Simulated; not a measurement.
Geometry optimisation: input, command and trajectory.

```yaml
crystal:
  lattice:
    - [1.4793445032, 0.8540999472, 5.2140375196]
    - [-1.4793445032, 0.8540999472, 5.2140375196]
    - [0.0, -1.7081998944, 5.2140375196]
  atoms:
    - { symbol: Na, position: [0.5, 0.5, 0.5] }
    - { symbol: Cr, position: [0.0, 0.0, 0.0], spin: 2.71 }
    - { symbol: O, position: [0.2675695939, 0.2675695939, 0.2675695939] }
    - { symbol: O, position: [0.7324304061, 0.7324304061, 0.7324304061] }
basis:
  ecutwfc: 500
kpoints:
  mp_grid: { grid: [9, 9, 9] }
hamiltonian:
  xc: r2scan
scf:
  occupations: { method: gaussian, width: 0.02 }
output:
  forces: true
  stress: true
  eigenvalues: true
  populations: true
magnetization:
  spin_polarized: true
relax:
  adjacent_minimum: "off"
  f_tol: 0.01
  max_steps: 30
  cell: { stress_tol: 0.1, fix: [volume] }
```

```bash
dft run input.yaml --threads 1 --pin off --max-ram 2560MiB --backend cpu --events-out ev --progress --plain --runs-dir out
```

All numbers below come from DFT r2SCAN, scalar-relativistic, plane waves, PAW.

The volume is held at 0.97 times that of the relaxed cell.

Of 4 frames 3 are shown, positions in Å and forces in eV/Å; the SCF threshold varies from step to step. Steps run on the plane waves of an earlier cell, with a Pulay correction in the pressure. The basis is chosen afresh for the last frame, the zero of the energies, and at times for earlier ones too; energy and pressure step there, also at an unchanged geometry.

```xyz
4
Lattice="1.4793 0.8541 5.2140 -1.4793 0.8541 5.2140 0.0000 -1.7082 5.2140" Properties=species:S:1:pos:R:3:forces:R:3 pbc="T T T" step=1 free_energy_over_end_meV_per_atom=1.11 pressure_GPa=5.65
Na    0.0000    0.0000    7.8211    0.0000    0.0000    0.0000
Cr    0.0000    0.0000    0.0000    0.0000    0.0000    0.0000
O     0.0000    0.0000    4.1854    0.0000    0.0000   -0.2787
O     0.0000    0.0000   11.4568    0.0000    0.0000    0.2787
4
Lattice="1.4811 0.8551 5.2019 -1.4811 0.8551 5.2019 0.0000 -1.7102 5.2019" Properties=species:S:1:pos:R:3:forces:R:3 pbc="T T T" step=2 free_energy_over_end_meV_per_atom=0.17 pressure_GPa=4.92
Na    0.0000    0.0000    7.8029    0.0000    0.0000    0.0000
Cr    0.0000    0.0000    0.0000    0.0000    0.0000    0.0000
O     0.0000    0.0000    4.1671    0.0000    0.0000   -0.1089
O     0.0000    0.0000   11.4387    0.0000    0.0000    0.1089
4
Lattice="1.4824 0.8559 5.1927 -1.4824 0.8559 5.1927 0.0000 -1.7117 5.1927" Properties=species:S:1:pos:R:3:forces:R:3 pbc="T T T" step=4 free_energy_over_end_meV_per_atom=0.00 pressure_GPa=4.46
Na    0.0000    0.0000    7.7890    0.0000    0.0000    0.0000
Cr    0.0000    0.0000    0.0000    0.0000    0.0000    0.0000
O     0.0000    0.0000    4.1542    0.0000    0.0000   -0.0022
O     0.0000    0.0000   11.4239    0.0000    0.0000    0.0022
```

Time: 95 s on 1 thread of Arm Neoverse V1 (shared host), peak memory 0.57 GiB.

The state reached may not be the lowest one. The cell holds one magnetic atom, so it can only be ferromagnetic; an antiferromagnetic order may lie lower.